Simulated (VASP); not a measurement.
# Sheets: excitons by G0W0 and the Bethe-Salpeter equation

PBE, G0W0 and BSE, VASP 6.6.1. GW step before the BSE: G0W0; Vacuum (Å): 20. Cutoff, mesh and other numerical settings are chosen for each system.

| System | k mesh | First bright excitation (eV) | First excitation (eV) | Binding of the first excitation (eV) | Direct quasiparticle gap on the mesh (eV) |
|---|---|---|---|---|---|
| CdS | 6 × 6 × 1 | 2.16 | 2.16 | 1.363 | 3.52 |
| SnS₂ | 10 × 10 × 1 | 2.75 | 2.44 | 0.961 | 3.40 |
| HfS₂ | 7 × 7 × 1 | 2.92 | 2.88 | 1.110 | 3.99 |
| PtS₂ | 10 × 10 × 1 | 2.30 | 2.30 | 0.781 | 3.08 |
| As | 8 × 8 × 1 | 0.72 | 0.72 | 0.361 | 1.08 |
| ZnSe | 8 × 8 × 1 | 3.34 | 3.17 | 1.038 | 4.21 |
| ZrSe₂ | 10 × 10 × 1 | 1.78 | 1.77 | 0.581 | 2.35 |
| MgI₂ | 11 × 11 × 1 | 5.01 | 4.92 | 1.113 | 6.03 |

Over these 8 rows, direct quasiparticle gap on the mesh rises as first bright excitation rises (rank correlation 0.93).

Limits: The Coulomb interaction isn't cut off between the sheet's copies, so the quasiparticle gap and the binding go on moving with the vacuum; bands, mesh and cutoff of the G0W0 step are small, so absolute energies aren't converged; the pairs hold 4 valence and 6 conduction bands, and what lies beyond is missing from ε.

## Input for CdS

INCAR.step1:
```
SYSTEM = CdS
PREC = Accurate ; ENCUT = 260
ISMEAR = 0 ; SIGMA = 0.02
EDIFF = 1E-8 ; LASPH = .True.
KPAR = 4 ; LWAVE = .True.
LCHARG = .False.
```

INCAR.step2, as INCAR.step1 but for:
```
- EDIFF = 1E-8
+ EDIFF = 1E-7
+ ALGO = Exact
+ NELM = 1
+ LOPTICS = .True.
+ ISTART = 1
+ NBANDS = 89
+ NEDOS = 2000
```

INCAR.step3:
```
SYSTEM = CdS
PREC = Accurate ; ENCUT = 260
ISMEAR = 0 ; SIGMA = 0.02
LASPH = .True. ; KPAR = 4
LWAVE = .True. ; LCHARG = .False.
ALGO = EVGW0 ; NELMGW = 1
ISTART = 1 ; NBANDS = 89
ENCUTGW = 80 ; NOMEGA = 48
NBANDSGW = 25 ; PRECFOCK = Fast
```

INCAR.step4:
```
SYSTEM = CdS
PREC = Accurate ; ENCUT = 260
ISMEAR = 0 ; SIGMA = 0.02
LASPH = .True. ; KPAR = 4
LWAVE = .False. ; LCHARG = .False.
ALGO = BSE ; NBANDS = 89
NBANDSO = 4 ; NBANDSV = 6
IBSE = 2 ; NBSEEIG = 4
ENCUTGW = 80 ; PRECFOCK = Fast
ANTIRES = 0 ; OMEGAMAX = 25
CSHIFT = 0.15 ; NOMEGA = 1000
ISTART = 1
```

KPOINTS:
```
Automatic mesh
0
Gamma
  6 6 1
  0 0 0
```

POSCAR:
```
CdS
1.0
    4.2611695877      0.0000000000      0.0000000000
   -2.1305847939     -3.6902811128      0.0000000000
    0.0000000000      0.0000000000    -20.0486612581
Cd S
1 1
Direct
    0.0000000000      0.0000000000      0.5012135787
    0.3333333333      0.6666666667      0.4987864213
```

Commands (each step's output is kept before the next begins):
```
cat potpaw_PBE.64/Cd_GW/POTCAR potpaw_PBE.64/S_GW/POTCAR > POTCAR
cp INCAR.step1 INCAR
mpirun -np 4 vasp_std > vasp.out
cp INCAR.step2 INCAR
mpirun -np 4 vasp_std > vasp.out
cp INCAR.step3 INCAR
mpirun -np 4 vasp_std > vasp.out
cp INCAR.step4 INCAR
mpirun -np 4 vasp_std > vasp.out
```

Cost: 8 timed runs behind this (inputs of 2 to 4 atoms) took 3.2 to 48 min of wall time each (median 14 min), on 4 MPI ranks of various AMD EPYC and Intel Xeon processors. The hosts were shared with other jobs, which can slow a run.
